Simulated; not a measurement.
**Sn2Pt: convergence with k mesh**

Crystal: Sn2Pt.

```
Pt Sn
1.0
     0.00000    3.21250    3.21250
     3.21250    0.00000    3.21250
     3.21250    3.21250    0.00000
Pt Sn
1 2
Direct
  0.00000 0.00000 0.00000
  0.75000 0.75000 0.75000
  0.25000 0.25000 0.25000
```

| Property | Result |
| --- | --- |
| Program | unnamed code |
| Task | convergence study |
| Functional | r2SCAN |
| Potentials or basis | built-in PAW |
| Cutoff | 500 eV (not typed: the program's choice for these potentials) |
| k mesh | 2 × 2 × 2 |
| Occupations | fermi-dirac, width 0.1 eV |
| Spin | no spin polarisation |

These are the settings of the first run; the series varies k mesh, with any setting tied to it.

Hardware: 2 threads of Arm Neoverse V2, on a shared host.

The values tried are 2 × 2 × 2, 3 × 3 × 3, 4 × 4 × 4, 5 × 5 × 5, 7 × 7 × 7, 8 × 8 × 8, 10 × 10 × 10, 12 × 12 × 12, loosest first. From which on does the pressure stay within 0.1 GPa of the tightest run that finished?

From 8 × 8 × 8 on.

```csv
k mesh,"energy less the tightest run, at zero smearing (meV/atom)",pressure (GPa),SCF cycles,CPU time (s),peak memory (GiB)
2 × 2 × 2,290.44,2.99,7,2.4,0.5
3 × 3 × 3,130.93,2.88,7,2.5,0.5
4 × 4 × 4,7.21,3.30,6,3.1,0.51
5 × 5 × 5,7.49,2.70,7,3.7,0.52
7 × 7 × 7,4.78,3.13,7,5.6,0.55
8 × 8 × 8,-5.13,2.99,7,7.3,0.57
10 × 10 × 10,-1.68,3.01,8,11,0.6
12 × 12 × 12,0.00,2.93,8,16,0.63
```

Not settled before the last step: the energy (to 1 meV/atom). Meshes of other sizes hit other points, so gaps and Fermi surfaces needn't settle smoothly. The tightest run that finished is the yardstick and may itself not be fully converged.

Caveat, for the tightest run too: the PAW data sets come from PBE, with cores solved anew for the run's functional, which leaves a small shift of forces and pressure. Spin-orbit coupling is left out, which matters for the levels of Pt.
